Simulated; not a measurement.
# Ga₂AsP (R3m), a film clamped to a substrate

Theory: DFT r2SCAN, scalar-relativistic, plane waves, PAW. Settings: plane waves to 500 eV, k-mesh 12×12×12 (Γ-centred), Gaussian smearing 0.05 eV. No spin polarisation. Energies are free energies at this smearing, counted from the undisturbed cell; pressure is positive in compression.

Zero of the scan (as given, not relaxed at this level; it stands at 0.0 GPa, and it needn't be the usual structure):

```
CELL_PARAMETERS angstrom
1.96511 1.13456 6.41726
-1.96511 1.13456 6.41726
0.00000 -2.26911 6.41726
ATOMIC_POSITIONS crystal
Ga 0.99756 0.99756 0.99756
Ga 0.50249 0.50249 0.50249
P 0.62502 0.62502 0.62502
As 0.12493 0.12493 0.12493
```

The cell (4 atoms, V0 = 85.84 Å³) is strained by p along both x and y and by q along z, fractional coordinates fixed. τp = (1/V0) ∂E/∂p = (σxx + σyy)(1 + p)(1 + q) and τq = (1/V0) ∂E/∂q = σzz(1 + p)², with tension positive.

| p | q | ΔE (meV/atom) | τp (GPa) | τq (GPa) |
| --- | --- | --- | --- | --- |
| 0.000 | 0.000 | 0.00 | 0.01 | -0.08 |
| -0.050 | 0.000 | 85.28 | -27.58 | -2.83 |
| 0.050 | 0.000 | 61.87 | 17.00 | 1.79 |
| 0.000 | -0.050 | 39.03 | -2.43 | -12.54 |
| 0.000 | 0.050 | 27.39 | 2.09 | 7.61 |

Question: Get the second derivatives of the energy density.

Answer: Central differences give A = ∂τp/∂p = 446 GPa (C11 + C22 + 2 C12), C = ∂τq/∂q = 202 GPa (C33) and the cross term B = ∂τq/∂p = 46 GPa (C13 + C23); ∂τp/∂q = 45 GPa must equal B, and any difference shows higher-order terms. Steps this large leave an error of some per cent of A or C in all of these, which can swamp a small B. The ions are clamped.

Question: A film of this crystal grows with z along the normal on a substrate that imposes p. How does its thickness respond, and what does the misfit cost?

Answer: Count p and q from the stress-free cell. A free surface needs τq = 0, so q = −(B/C) p = -0.23 p. The energy density left is (A − B²/C) p²/2 = M p², with the biaxial modulus M = 218 GPa; a misfit of 1 % costs 2.92 meV/atom, against 2.99 meV/atom if the thickness were held.

At p = 0.050 the energies along q are 87.0 (q = -0.050), 61.9 (q = 0.000), 100.6 (q = 0.050) meV/atom.

Question: Does the linear rule hold at this misfit?

Answer: A parabola through the lowest point and its neighbours has its minimum at q = -0.005, 61.5 meV/atom. With the stress left in the starting cell, τp0 and τq0, linear elasticity gives q = −(τq0 + Bp)/C = -0.011 and E = V0(τp0 p + τq0 q + Ap²/2 + Bpq + Cq²/2)/N = 73.1 meV/atom. The energies differ by more than a tenth, so the quadratic law fails here: the gap holds the anharmonic part, with some error from the wide steps. Cubic terms also shift the vertex of so wide a parabola.

Forces appear on the atoms along this scan, and letting them relax would lower the energy and soften the response.

The film resists in-plane strain strongly, yet its thickness responds only weakly. The coordinates describe a zinc-blende-like network stacked along a cubic body diagonal, with each Ga bonded to P or As by one bond along z and three lying close to the plane. With fixed fractional coordinates, in-plane strain falls mainly on the shallow bonds and normal strain on the vertical ones, which keeps the cross term at 46 GPa.

In a real film, the sublattices can shift against each other along z, trading bond stretching for softer angle bending. This internal relaxation should lower C33 but raise the cross term, so the thickness response of -0.23 p is probably too weak, even though the lattice as a whole softens.

Compression costs more than equal extension along both strain directions, as expected when short-range repulsion steepens while stretched covalent bonds weaken. The harmonic misfit energy therefore overestimates the cost of large tension. The scan doesn't establish a critical thickness, which also depends on dislocation energetics.

Run times: 14 of the runs behind this (r2SCAN single point; inputs of 4 atoms) needed 32 to 53 s of wall time each (median 37 s), on one thread of Intel Xeon 6975P-C (Granite Rapids). Launch command: `dft run input.yaml --threads 1 --pin off --max-ram 2560MiB --backend cpu --events-out ev --progress --plain --runs-dir out`. The hosts were shared with other jobs. The program was a development build.
